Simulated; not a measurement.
**Straining SiO2**

Level of theory: DFT PBEsol, scalar-relativistic, plane waves, PAW. (420 eV cutoff, 6×6×6 k-mesh, Gaussian smearing of 0.02 eV, no spin polarisation)

Starting point, cell and atoms relaxed:

```xyz
9
Lattice="3.9973 2.3078 2.6208 -3.9973 2.3078 2.6208 0.0000 -4.6156 2.6208" Properties=species:S:1:pos:R:3 pbc="T T T"
Si    1.7174    0.0000    3.9311
Si   -0.8587    1.4873    3.9311
Si   -0.8587   -1.4873    3.9311
O    -1.5272    0.0000    3.9311
O     0.7636   -1.3226    3.9311
O     0.7636    1.3226    3.9311
O    -1.3335   -2.3059    2.6208
O     2.6637   -0.0019    2.6208
O    -1.3302    2.3078    2.6208
```

Deformation: uniaxial strain along c, with the lengths of a and b and the atoms relaxed and the angles held, all within the symmetry that the strain leaves. Energies are extrapolated to zero smearing. Gaps are Kohn–Sham gaps over the whole zone.

| strain (%) | ΔE (meV/atom) | a (Å) | b (Å) | c (Å) | gap (eV) |
| --- | --- | --- | --- | --- | --- |
| -3.0 | 5.7 | 5.332 | 5.332 | 5.149 | 5.60 |
| -1.5 | 1.4 | 5.320 | 5.320 | 5.228 | 5.64 |
| +0.0 | 0.0 | 5.308 | 5.308 | 5.308 | 5.65 |
| +1.5 | 1.4 | 5.296 | 5.296 | 5.387 | 5.61 |
| +3.0 | 5.5 | 5.284 | 5.284 | 5.467 | 5.55 |

(1) What stiffness (1/V) d²E/dε² at zero strain does a cubic fit over all points give?

(2) How does the free axis a answer a small strain?

(3) How fast does the gap move with strain on either side?

Answers

(1) A cubic fit gives (1/V) d²E/dε² = 124 GPa at zero strain (Young's modulus along this axis, angles held).

(2) Between the innermost points its strain is -0.15 times the applied one.

(3) 7 meV per percent on the compressed side and -27 meV per percent on the stretched side; it is direct at -1.5 %, indirect at zero and indirect at +1.5 %.

This form isn't the usual stable structure of the compound.

Cost: 5 runs of about 15 core-minutes in all, on Arm Neoverse V2 (shared hosts).